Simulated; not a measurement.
# TiO2 (I4_1/amd): Si in place of Ti

What happens around Si in place of Ti in TiO2 (I4_1/amd)? The defect sits in a supercell of 54 host atoms, whose cell is held.

Method: DFT PBE, scalar-relativistic, plane waves, PAW.

3 further runs of the same task are left out: 3 set aside as unsound or not needed.

## Step 1: Starting point

The cell holds 54 atoms (O36SiTi17): a = 9.406 Å, b = 9.406 Å, c = 9.406 Å, α = 105.41°, β = 105.41°, γ = 117.93°.

The coordinates of this cell stand in the input of its own run.

The host was relaxed before at PBE: a = 3.799 Å, b = 3.799 Å, c = 9.698 Å, α = 90.00°, β = 90.00°, γ = 90.00° (conventional cell), 11.665 Å³/atom.

Places, in fractions of the supercell: Si in place of Ti at (0.333, 0.000, 0.333). The start keeps the symmetry of the ideal site.

Earlier runs gave the host's free energy in this supercell, -65497.495 eV, its gap, 2.12 eV.

## Step 2: Charge 0, atoms relaxed

input.yaml

```yaml
crystal:
  lattice:
    - [-5.6987999826, 5.6987999826, -4.8488731938]
    - [5.6987999826, -5.6987999826, -4.8488731938]
    - [-5.6987999826, -5.6987999826, 4.8488731938]
  atoms:
    - { symbol: Si, position: [0.3333333333, 0.0, 0.3333333333] }
    - { symbol: Ti, position: [0.6666666667, 0.6666666667, 0.3333333333] }
    - { symbol: Ti, position: [0.0, 0.0, 0.0] }
    - { symbol: Ti, position: [0.3333333333, 0.6666666667, 0.0] }
    - { symbol: Ti, position: [0.6666666667, 0.0, 0.6666666667] }
    - { symbol: Ti, position: [0.0, 0.3333333333, 0.3333333333] }
    - { symbol: Ti, position: [0.6666666667, 0.3333333333, 0.0] }
    - { symbol: Ti, position: [0.0, 0.6666666667, 0.6666666667] }
    - { symbol: Ti, position: [0.3333333333, 0.3333333333, 0.6666666667] }
    - { symbol: Ti, position: [0.75, 0.25, 0.5] }
    - { symbol: Ti, position: [0.0833333333, 0.9166666667, 0.5] }
    - { symbol: Ti, position: [0.4166666667, 0.25, 0.1666666667] }
    - { symbol: Ti, position: [0.75, 0.9166666667, 0.1666666667] }
    - { symbol: Ti, position: [0.0833333333, 0.25, 0.8333333333] }
    - { symbol: Ti, position: [0.4166666667, 0.5833333333, 0.5] }
    - { symbol: Ti, position: [0.0833333333, 0.5833333333, 0.1666666667] }
    - { symbol: Ti, position: [0.4166666667, 0.9166666667, 0.8333333333] }
    - { symbol: Ti, position: [0.75, 0.5833333333, 0.8333333333] }
    - { symbol: O, position: [0.5435185418, 0.0435185418, 0.5] }
    - { symbol: O, position: [0.8768518752, 0.7101852085, 0.5] }
    - { symbol: O, position: [0.2101852085, 0.0435185418, 0.1666666667] }
    - { symbol: O, position: [0.5435185418, 0.7101852085, 0.1666666667] }
    - { symbol: O, position: [0.8768518752, 0.0435185418, 0.8333333333] }
    - { symbol: O, position: [0.2101852085, 0.3768518752, 0.5] }
    - { symbol: O, position: [0.8768518752, 0.3768518752, 0.1666666667] }
    - { symbol: O, position: [0.2101852085, 0.7101852085, 0.8333333333] }
    - { symbol: O, position: [0.5435185418, 0.3768518752, 0.8333333333] }
    - { symbol: O, position: [0.1268518752, 0.7935185418, 0.3333333333] }
    - { symbol: O, position: [0.4601852085, 0.4601852085, 0.3333333333] }
    - { symbol: O, position: [0.7935185418, 0.7935185418, 0.0] }
    - { symbol: O, position: [0.1268518752, 0.4601852085, 0.0] }
    - { symbol: O, position: [0.4601852085, 0.7935185418, 0.6666666667] }
    - { symbol: O, position: [0.7935185418, 0.1268518752, 0.3333333333] }
    - { symbol: O, position: [0.4601852085, 0.1268518752, 0.0] }
    - { symbol: O, position: [0.7935185418, 0.4601852085, 0.6666666667] }
    - { symbol: O, position: [0.1268518752, 0.1268518752, 0.6666666667] }
    - { symbol: O, position: [0.9564814582, 0.4564814582, 0.5] }
    - { symbol: O, position: [0.2898147915, 0.1231481248, 0.5] }
    - { symbol: O, position: [0.6231481248, 0.4564814582, 0.1666666667] }
    - { symbol: O, position: [0.9564814582, 0.1231481248, 0.1666666667] }
    - { symbol: O, position: [0.2898147915, 0.4564814582, 0.8333333333] }
    - { symbol: O, position: [0.6231481248, 0.7898147915, 0.5] }
    - { symbol: O, position: [0.2898147915, 0.7898147915, 0.1666666667] }
    - { symbol: O, position: [0.6231481248, 0.1231481248, 0.8333333333] }
    - { symbol: O, position: [0.9564814582, 0.7898147915, 0.8333333333] }
    - { symbol: O, position: [0.5398147915, 0.2064814582, 0.3333333333] }
    - { symbol: O, position: [0.8731481248, 0.8731481248, 0.3333333333] }
    - { symbol: O, position: [0.2064814582, 0.2064814582, 0.0] }
    - { symbol: O, position: [0.5398147915, 0.8731481248, 0.0] }
    - { symbol: O, position: [0.8731481248, 0.2064814582, 0.6666666667] }
    - { symbol: O, position: [0.2064814582, 0.5398147915, 0.3333333333] }
    - { symbol: O, position: [0.8731481248, 0.5398147915, 0.0] }
    - { symbol: O, position: [0.2064814582, 0.8731481248, 0.6666666667] }
    - { symbol: O, position: [0.5398147915, 0.5398147915, 0.6666666667] }
  host:
    lattice:
      - [-1.8995999942, 1.8995999942, 4.8488731938]
      - [1.8995999942, -1.8995999942, 4.8488731938]
      - [1.8995999942, 1.8995999942, -4.8488731938]
    atoms:
      - { symbol: Ti, position: [0.0, 0.0, 0.0] }
      - { symbol: Ti, position: [0.75, 0.25, 0.5] }
      - { symbol: O, position: [0.9564814582, 0.4564814582, 0.5] }
      - { symbol: O, position: [0.2064814582, 0.2064814582, 0.0] }
      - { symbol: O, position: [0.5435185418, 0.0435185418, 0.5] }
      - { symbol: O, position: [0.7935185418, 0.7935185418, 0.0] }
basis:
  ecutwfc: 420
  xc_grid: 2
kpoints:
  mp_grid: { grid: [2, 2, 2], shift: [0.5, 0.5, 0.5] }
hamiltonian:
  xc: pbe
scf:
  occupations: { method: gaussian, width: 0.02 }
output:
  forces: true
  stress: false
  eigenvalues: true
  charged_corrections: { defect_position: [0.33333333, 0.0, 0.33333333] }
  write_density: true
  write_potential: true
  elf: true
  volumetric_format: npy
relax:
  adjacent_minimum: "off"
  f_tol: 0.03
  max_steps: 40
```

Started as:

```sh
> dft run input.yaml --threads 8 --pin off --max-ram 16384MiB --backend cpu --events-out ev --progress --plain --runs-dir out
```

What it wrote:

```text
Warning: RAYON_NUM_THREADS=8 ignored (pool sized by the plan → 8); use --threads N
Engine: dft, aarch64-unknown-linux-gnu
Pseudopotentials: kind: paw
Pseudopotential: Si, paw, valence charge 4, recommended cutoff 420 eV (normal), Si.paw
Pseudopotential: Ti, paw, valence charge 12, recommended cutoff 420 eV (normal), Ti.paw
Pseudopotential: O, paw, valence charge 6, recommended cutoff 420 eV (normal), O.paw
Functional definition: PBE
  parameter kappa = 0.804
  parameter beta = 0.06672455060314922
  exchange = pbe_x(kappa = kappa, mu = beta*pi^2/3)
  correlation = pbe_c(beta = beta)
Crystal: 54 atoms, lattice volume = 629.894 Å³
Basis set: ecut = 420 eV, 12337 PW (Γ), exchange–correlation on 128×128×128 points (8 copies of the dense FFT grid, shifted against one another)
Bands: 266, of which v1, the nominal top of the filled ones, is band 212 counted from 1 (211 counted from 0)
Symmetry: 8 space group operations
Space group: I-4m2 (ITA 119), of the structure as read, at distance tolerance 8.6e-5 Å
k-points: 3 of 8
Non-local potential: Si, projectors of the file, l = 0: 2, l = 1: 2, l = 2: 2
Non-local potential: Ti, projectors of the file, l = 0: 3, l = 1: 2, l = 2: 3, l = 3: 1
Non-local potential: O, projectors of the file, l = 0: 2, l = 1: 2, l = 2: 1
PAW form: soft (Blöchl's): semilocal exchange-correlation on the pseudo side does not see the compensation charge
PAW one-centre angular grid: Si, 110 points (default); XC on 64 Gauss nodes
PAW one-centre angular grid: Ti, 590 points (default); XC on 64 Gauss nodes
PAW one-centre angular grid: O, 110 points (default); XC on 64 Gauss nodes
Initial density: superposition of atomic densities (neutral atoms: chi_scale 0, normalization atom), corrected by the library's trained network
Initial wavefunctions: pseudopotential atomic-orbital guess
Functional: x = pbe(κ = 0.804, μ = 0.2195149727645171), c = pbe(β = 0.06672455060314922)
SCF iter   1: F=—  HF=-63630.651786 eV  |F-HF|=—  |Δ(HF+E_count)|=         —  Δρ=3.56e-3  dr2=4.56e-2  ethr=1.77e-3  ⟨swp⟩=5.7  Hψ=2945  notcnv=0  defer=48
preconditioner: auto → Resta (q_TF=auto, 2.554 Å⁻¹)  ε∞=7.8  [insulator: Δε(μ)=2.356 eV  Ē_g=9.619 eV  σ=0.020 eV  W_gap=1.00  n_scr=174 (ndim 8)  ℏωp=25.1 eV  f_vac=0.105  D(μ)=0.00/eV (n_scr^D=0)  ε∞_Penn≈7.8]
SCF iter   2: F=—  HF=-63630.660441 eV  |F-HF|=—  |Δ(HF+E_count)|=   8.66e-3  Δρ=1.90e-3  dr2=1.09e-2  ethr=1.07e-5  ⟨swp⟩=2.0  Hψ=1181  notcnv=0  defer=133
SCF iter   3: F=—  HF=-63630.666452 eV  |F-HF|=—  |Δ(HF+E_count)|=   6.01e-3  Δρ=8.70e-4  dr2=5.06e-3  ethr=2.57e-6  ⟨swp⟩=2.0  Hψ=1115  notcnv=0  defer=133
SCF iter   4: F=—  HF=-63630.666662 eV  |F-HF|=—  |Δ(HF+E_count)|=   2.11e-4  Δρ=2.55e-4  dr2=4.91e-4  ethr=1.19e-6  ⟨swp⟩=2.0  Hψ=989  notcnv=0  defer=133
SCF iter   5: F=—  HF=-63630.666703 eV  |F-HF|=—  |Δ(HF+E_count)|=   4.04e-5  Δρ=1.48e-4  dr2=1.19e-4  ethr=1.16e-7  ⟨swp⟩=2.0  Hψ=981  notcnv=0  defer=133
SCF iter   6: F=—  HF=-63630.666760 eV  |F-HF|=—  |Δ(HF+E_count)|=   5.72e-5  Δρ=7.13e-5  dr2=4.15e-5  ethr=2.81e-8  ⟨swp⟩=2.0  Hψ=1057  notcnv=0  defer=133
SCF iter   7: F=-63630.666768 eV  HF=-63630.666766 eV  |F-HF|=1.90e-6  |Δ(HF+E_count)|=   6.35e-6  Δρ=2.25e-5  dr2=4.09e-6  ethr=5.31e-9  ⟨swp⟩=15.7  Hψ=7146  notcnv=0
SCF 1 converged in 7 iterations: F = -63630.666768 eV  dr2 = 4.09e-6
relax step   1: F+E_penalty+E_count = -63630.66676816 eV  Δ(F+E_penalty+E_count) = +0.000e0 eV  max|allowed force component| = 2.216e0 eV/Å  Δτ_max = 0.0000 Å  (7 SCF iters, dr2 threshold 2.25e-5 eV, accepted)
Initial density: handed on by an earlier stage of this run
Initial wavefunctions: those handed on with the density
iter 1 solved again at ethr=4.58e-5 eV; its pass at ethr=3.10e-3 eV (dr2=1.94e-1 eV) is discarded
SCF iter   1: F=—  HF=-63631.369607 eV  |F-HF|=—  |Δ(HF+E_count)|=         —  Δρ=5.51e-3  dr2=1.96e-1  ethr=4.58e-5  ⟨swp⟩=2.0  Hψ=2332  notcnv=0  defer=133
preconditioner: auto → Resta (q_TF=auto, 2.554 Å⁻¹)  ε∞=7.8  [insulator: Δε(μ)=2.345 eV  Ē_g=9.607 eV  σ=0.020 eV  W_gap=1.00  n_scr=174 (ndim 8)  ℏωp=25.1 eV  f_vac=0.106  D(μ)=0.00/eV (n_scr^D=0)  ε∞_Penn≈7.8]
SCF iter   2: F=—  HF=-63631.343453 eV  |F-HF|=—  |Δ(HF+E_count)|=   2.62e-2  Δρ=2.40e-3  dr2=2.69e-2  ethr=4.58e-5  ⟨swp⟩=3.3  Hψ=1136  notcnv=0  defer=133
SCF iter   3: F=—  HF=-63631.341320 eV  |F-HF|=—  |Δ(HF+E_count)|=   2.13e-3  Δρ=1.19e-3  dr2=8.89e-3  ethr=6.35e-6  ⟨swp⟩=2.0  Hψ=1259  notcnv=0  defer=133
SCF iter   4: F=—  HF=-63631.340522 eV  |F-HF|=—  |Δ(HF+E_count)|=   7.97e-4  Δρ=3.44e-4  dr2=8.41e-4  ethr=2.10e-6  ⟨swp⟩=2.0  Hψ=1014  notcnv=0  defer=133
SCF iter   5: F=—  HF=-63631.340433 eV  |F-HF|=—  |Δ(HF+E_count)|=   8.94e-5  Δρ=1.44e-4  dr2=1.07e-4  ethr=1.98e-7  ⟨swp⟩=3.0  Hψ=1528  notcnv=0  defer=133
SCF iter   6: F=-63631.340410 eV  HF=-63631.340449 eV  |F-HF|=3.94e-5  |Δ(HF+E_count)|=   1.60e-5  Δρ=9.49e-5  dr2=6.40e-5  ethr=2.36e-8  ⟨swp⟩=14.3  Hψ=6568  notcnv=0
SCF 2 converged in 6 iterations: F = -63631.340410 eV  dr2 = 6.40e-5
relax step   2: F+E_penalty+E_count = -63631.34040967 eV  Δ(F+E_penalty+E_count) = -6.736e-1 eV  max|allowed force component| = 1.472e0 eV/Å  Δτ_max = 0.0826 Å  (6 SCF iters, dr2 threshold 1.00e-4 eV, accepted)
SCF iter   1: F=—  HF=-63631.698137 eV  |F-HF|=—  |Δ(HF+E_count)|=         —  Δρ=7.87e-3  dr2=4.50e-1  ethr=1.11e-3  ⟨swp⟩=5.0  Hψ=1533  notcnv=0  defer=135
preconditioner: auto → Resta (q_TF=auto, 2.554 Å⁻¹)  ε∞=7.9  [insulator: Δε(μ)=2.275 eV  Ē_g=9.589 eV  σ=0.020 eV  W_gap=1.00  n_scr=174 (ndim 8)  ℏωp=25.1 eV  f_vac=0.106  D(μ)=0.00/eV (n_scr^D=0)  ε∞_Penn≈7.9]
SCF iter   2: F=—  HF=-63631.632949 eV  |F-HF|=—  |Δ(HF+E_count)|=   6.52e-2  Δρ=3.71e-3  dr2=7.02e-2  ethr=1.06e-4  ⟨swp⟩=2.0  Hψ=1376  notcnv=0  defer=136
SCF iter   3: F=—  HF=-63631.623773 eV  |F-HF|=—  |Δ(HF+E_count)|=   9.18e-3  Δρ=1.85e-3  dr2=2.51e-2  ethr=1.66e-5  ⟨swp⟩=3.3  Hψ=1128  notcnv=0  defer=136
SCF iter   4: F=—  HF=-63631.620662 eV  |F-HF|=—  |Δ(HF+E_count)|=   3.11e-3  Δρ=6.52e-4  dr2=3.02e-3  ethr=5.92e-6  ⟨swp⟩=2.0  Hψ=1256  notcnv=0  defer=136
SCF iter   5: F=—  HF=-63631.620305 eV  |F-HF|=—  |Δ(HF+E_count)|=   3.57e-4  Δρ=2.44e-4  dr2=3.73e-4  ethr=7.12e-7  ⟨swp⟩=2.0  Hψ=1012  notcnv=0  defer=136
SCF iter   6: F=—  HF=-63631.620410 eV  |F-HF|=—  |Δ(HF+E_count)|=   1.05e-4  Δρ=1.89e-4  dr2=2.60e-4  ethr=8.81e-8  ⟨swp⟩=2.0  Hψ=1247  notcnv=0  defer=136
SCF iter   7: F=-63631.620394 eV  HF=-63631.620391 eV  |F-HF|=3.28e-6  |Δ(HF+E_count)|=   1.90e-5  Δρ=4.75e-5  dr2=1.87e-5  ethr=2.36e-8  ⟨swp⟩=14.0  Hψ=7143  notcnv=0
SCF 3 converged in 7 iterations: F = -63631.620394 eV  dr2 = 1.87e-5
relax step   3: F+E_penalty+E_count = -63631.62039424 eV  Δ(F+E_penalty+E_count) = -2.800e-1 eV  max|allowed force component| = 5.343e-1 eV/Å  Δτ_max = 0.1467 Å  (7 SCF iters, dr2 threshold 1.00e-4 eV, accepted)
[... 8 lines left out ...]
```

## Step 3: The log goes on: Si_Ti, charge +0, atoms relaxed at the host's cell

Output, continued:

```text
relax step   4: F+E_penalty+E_count = -63631.64135397 eV  Δ(F+E_penalty+E_count) = -2.096e-2 eV  max|allowed force component| = 4.054e-1 eV/Å  Δτ_max = 0.0293 Å  (6 SCF iters, dr2 threshold 3.76e-5 eV, accepted)
[... 8 lines left out ...]
relax step   5: F+E_penalty+E_count = -63631.65752651 eV  Δ(F+E_penalty+E_count) = -1.617e-2 eV  max|allowed force component| = 2.097e-1 eV/Å  Δτ_max = 0.0200 Å  (6 SCF iters, dr2 threshold 2.17e-5 eV, accepted)
[... 8 lines left out ...]
relax step   6: F+E_penalty+E_count = -63631.66800376 eV  Δ(F+E_penalty+E_count) = -1.048e-2 eV  max|allowed force component| = 1.584e-2 eV/Å  Δτ_max = 0.0125 Å  (6 SCF iters, dr2 threshold 1.18e-5 eV, accepted)
iter 1 solved again at ethr=1.07e-9 eV; its pass at ethr=3.10e-3 eV (dr2=4.54e-6 eV) is discarded
SCF iter   1: F=—  HF=-63631.668021 eV  |F-HF|=—  |Δ(HF+E_count)|=         —  Δρ=2.45e-5  dr2=4.52e-6  ethr=1.07e-9  ⟨swp⟩=1.0  Hψ=1860  notcnv=0
preconditioner: auto → Resta (q_TF=auto, 2.554 Å⁻¹)  ε∞=7.9  [insulator: Δε(μ)=2.220 eV  Ē_g=9.570 eV  σ=0.020 eV  W_gap=1.00  n_scr=174 (ndim 8)  ℏωp=25.1 eV  f_vac=0.106  D(μ)=0.00/eV (n_scr^D=0)  ε∞_Penn≈7.9]
SCF iter   2: F=—  HF=-63631.668006 eV  |F-HF|=—  |Δ(HF+E_count)|=   1.47e-5  Δρ=1.24e-5  dr2=1.53e-6  ethr=1.07e-9  ⟨swp⟩=2.0  Hψ=981  notcnv=0
SCF iter   3: F=—  HF=-63631.668006 eV  |F-HF|=—  |Δ(HF+E_count)|=   1.15e-7  Δρ=7.09e-6  dr2=6.56e-7  ethr=3.60e-10  ⟨swp⟩=2.0  Hψ=981  notcnv=0
SCF iter   4: F=—  HF=-63631.668006 eV  |F-HF|=—  |Δ(HF+E_count)|=   3.49e-7  Δρ=7.35e-6  dr2=4.27e-7  ethr=1.55e-10  ⟨swp⟩=2.0  Hψ=978  notcnv=0
SCF iter   5: F=-63631.668006 eV  HF=-63631.668006 eV  |F-HF|=1.73e-9  |Δ(HF+E_count)|=   9.87e-9  Δρ=1.35e-6  dr2=1.57e-8  ethr=2.36e-11  ⟨swp⟩=7.0  Hψ=5070  notcnv=0
SCF 7 converged in 5 iterations: F = -63631.668006 eV  dr2 = 1.57e-8
relax step   7: F+E_penalty+E_count = -63631.66800629 eV  Δ(F+E_penalty+E_count) = -2.537e-6 eV  max|allowed force component| = 1.587e-2 eV/Å  Δτ_max = 0.0000 Å  (5 SCF iters, accepted)
SCF converged after 5 iterations
Free energy (F): -63631.668006 eV
Harris-Foulkes:  -63631.668006 eV  (|F-HF|=1.73e-9)
Internal energy: -63631.668006 eV  (E = F + TS)
E sigma→0 (E₀):  -63631.668006 eV
Fermi energy:    7.968023 eV
--- Per-component energies (eV) ---
  E_band       = -4068.911678
  E_kinetic    = 10969.059793
  E_local      = -31766.426221  (includes V_loc(G=0)·N_el)
  E_nonlocal   = 1785.918735
  E_hartree    = 12293.013915
  E_xc         = -4383.881228
  E_vxc        = -5529.594141  (∫ρ·V_xc dr)
  E_paw        = -23962.687138  (= ΣΔE_a)
  E_vpaw       = -4113.989227  (= ΣTr[D̂ρ^β])
  E_aug_tail   = 0.091516  (compensation charges beyond the density's cutoff)
  E_ewald      = -28566.757377
  E_smearing   = -0.000000  (= −TS)
  E_closure    = -0.000000  (closes the sum)
  Σ components = -63631.668006   (vs F -63631.668006, Δ=0.00e0)
--- Forces (eV/Å), atoms counted from 1 ---
  atom   1  Si     0.00000000    -0.00000000     0.00000000
  atom   2  Ti     0.00950197    -0.00950197     0.00000000
  atom   3  Ti    -0.00465310     0.00000000    -0.01587472
  atom   4  Ti     0.00000000    -0.00465310     0.01587472
  atom   5  Ti     0.00465310     0.00000000    -0.01587472
  atom   6  Ti    -0.00950197     0.00950197    -0.00000000
  atom   7  Ti     0.00950197     0.00950197     0.00000000
  atom   8  Ti    -0.00950197    -0.00950197    -0.00000000
  atom   9  Ti     0.00000000     0.00465310     0.01587472
  atom  10  Ti     0.00178806     0.00000000     0.01471449
  atom  11  Ti    -0.00000000     0.00178806    -0.01471449
  atom  12  Ti    -0.00178806    -0.00000000     0.01471449
  atom  13  Ti     0.00049967     0.00049967     0.00000000
  atom  14  Ti    -0.00000000    -0.00000000    -0.00000000
  atom  15  Ti    -0.00049967    -0.00049967     0.00000000
  atom  16  Ti    -0.00000000    -0.00178806    -0.01471449
  atom  17  Ti    -0.00049967     0.00049967     0.00000000
  atom  18  Ti     0.00049967    -0.00049967     0.00000000
  atom  19  O     -0.00390569    -0.00000000     0.00207793
  atom  20  O      0.00000000     0.00667687     0.00656823
  atom  21  O      0.00390569    -0.00000000     0.00207793
  atom  22  O     -0.00039260    -0.00786229    -0.00201714
  atom  23  O      0.00000000     0.00000000    -0.00651420
  atom  24  O      0.00039260     0.00786229    -0.00201714
  atom  25  O      0.00000000    -0.00667687     0.00656823
  atom  26  O      0.00039260    -0.00786229    -0.00201714
  atom  27  O     -0.00039260     0.00786229    -0.00201714
  atom  28  O     -0.00000000     0.00000000    -0.00239997
  atom  29  O      0.00243086    -0.00142169    -0.00096527
  atom  30  O     -0.00309075    -0.00000000     0.00108719
  atom  31  O     -0.00000000     0.00988857    -0.00304729
  atom  32  O      0.00309075     0.00000000     0.00108719
  atom  33  O     -0.00243086     0.00142169    -0.00096527
  atom  34  O      0.00243086     0.00142169    -0.00096527
  atom  35  O     -0.00243086    -0.00142169    -0.00096527
  atom  36  O     -0.00000000    -0.00988857    -0.00304729
  atom  37  O      0.00667687     0.00000000    -0.00656823
  atom  38  O      0.00000000    -0.00390569    -0.00207793
  atom  39  O     -0.00667687     0.00000000    -0.00656823
  atom  40  O     -0.00786229    -0.00039260     0.00201714
  atom  41  O      0.00000000     0.00000000     0.00651420
  atom  42  O      0.00786229     0.00039260     0.00201714
  atom  43  O      0.00000000     0.00390569    -0.00207793
  atom  44  O      0.00786229    -0.00039260     0.00201714
  atom  45  O     -0.00786229     0.00039260     0.00201714
  atom  46  O     -0.00000000    -0.00000000     0.00239997
  atom  47  O      0.00142169    -0.00243086     0.00096527
  atom  48  O      0.00988857    -0.00000000     0.00304729
  atom  49  O     -0.00000000    -0.00309075    -0.00108719
  atom  50  O     -0.00988857     0.00000000     0.00304729
  atom  51  O     -0.00142169     0.00243086     0.00096527
  atom  52  O      0.00142169     0.00243086     0.00096527
  atom  53  O     -0.00142169    -0.00243086     0.00096527
  atom  54  O     -0.00000000     0.00309075    -0.00108719
  max |Σ_I F_I| component: 8.20e-18 eV/Å
--- Band table (eV) ---
  k-point 0: bands = ["-49.7701", "-49.6012", "-49.5986", "-49.5974", "-49.5954", "-49.5929", "-49.5887", "-49.5870", "-49.5825", "-49.5741", "-49.5721", "-49.5682", "-49.5681", "-49.5643", "-49.5642", "-49.5631", "-49.5631", "-26.0697", "-26.0682", "-26.0679", "-26.0248", "-26.0098", "-26.0053", "-25.9966", "-25.9937", "-25.9851", "-25.9821", "-25.9778", "-25.9640", "-25.9517", "-25.9266", "-25.9238", "-25.8842", "-25.8840", "-25.8753", "-25.8742", "-25.8655", "-25.8638", "-25.8547", "-25.8524", "-25.8523", "-25.8503", "-25.8464", "-25.8309", "-25.8211", "-25.8182", "-25.8121", "-25.8015", "-25.7950", "-25.7919", "-25.7811", "-25.7784", "-25.7614", "-25.7595", "-25.7586", "-25.7560", "-25.7550", "-25.7525", "-25.7496", "-25.7452", "-25.7338", "-25.7268", "-25.7259", "-25.7223", "-25.7188", "-25.7167", "-25.7160", "-25.7123", "-11.3014", "-10.5032", "-10.3561", "-10.3516", "-10.2302", "-10.1767", "-10.0899", "-10.0494", "-9.9420", "-9.7468", "-9.7116", "-9.6855", "-9.6551", "-9.5981", "-9.5853", "-9.5186", "-9.5180", "-9.5015", "-9.4569", "-9.4529", "-9.3689", "-9.3609", "-9.3504", "-9.3386", "-9.3279", "-9.3264", "-9.2704", "-9.2667", "-9.2601", "-9.2597", "-9.2336", "-9.1888", "-9.1679", "-9.1580", "-9.0740", "-9.0609", "0.1807", "1.9323", "1.9729", "2.1352", "2.5002", "2.5047", "2.5136", "2.5212", "2.5851", "2.6003", "2.6289", "2.6326", "2.6574", "2.6631", "2.6646", "2.6755", "2.7038", "2.7058", "2.7090", "2.7259", "2.7335", "2.7339", "2.7655", "2.7670", "3.1339", "3.1370", "3.1666", "3.1671", "3.1710", "3.1900", "3.2283", "3.2744", "3.2749", "3.3502", "3.3548", "3.3940", "3.4013", "3.4173", "3.4403", "3.5082", "3.6440", "3.7194", "3.8951", "3.9059", "4.0636", "4.1990", "4.2115", "4.2184", "4.2576", "4.3176", "4.3285", "4.3925", "4.4178", "4.4984", "4.5148", "4.5826", "4.6295", "4.6392", "4.7650", "4.8130", "4.8841", "4.8851", "4.8860", "4.9184", "4.9684", "5.0997", "5.1025", "5.1082", "5.1666", "5.2224", "5.2463", "5.2615", "5.3052", "5.3148", "5.3155", "5.3182", "5.4087", "5.4440", "5.5117", "5.5308", "5.5737", "5.5914", "5.6095", "5.6782", "5.6863", "5.6954", "5.8940", "5.9070", "5.9314", "5.9720", "6.1065", "6.1195", "6.1410", "6.1515", "6.2294", "6.2458", "6.2499", "6.2706", "6.3214", "6.3472", "6.3631", "6.4100", "6.4714", "6.5061", "6.5311", "6.5365", "6.5515", "6.7353", "9.5857", "9.6968", "9.7589", "9.7593", "9.7682", "9.7925", "9.7956", "9.8369", "9.8469", "9.8826", "9.9385", "9.9441", "9.9599", "9.9943", "10.0161", "10.0222", "10.0897", "10.0937", "10.1305", "10.1660", "10.1851", "10.2383", "10.2404", "10.2915", "10.2944", "10.3139", "10.3299", "10.3352", "10.3502", "10.3725", "10.3979", "10.4095", "10.4323", "10.4485", "10.4654", "10.5170", "10.5640", "10.6102", "10.6176", "10.6972", "10.7422", "10.7671", "10.8973", "10.9479", "10.9674", "11.0818", "11.0883", "11.0949", "11.1041", "11.4627", "11.5083", "11.8561", "11.9686", "11.9743"]
```

(Part 1 of 2 ends here.)

Run times: 4 of the runs behind this (inputs of 6 to 54 atoms) needed 5.8 s to 3.5 min of wall time each, on 8 threads of Arm Neoverse N1. Of these: PBE single point (54 atoms), 9.8 s; PBE cell relaxation (6 atoms), 24 s; PBE relaxation (54 atoms), 3.5 min. The times give a sense of scale, and aren't a controlled comparison. The machines were shared with other jobs. The program was a development build.
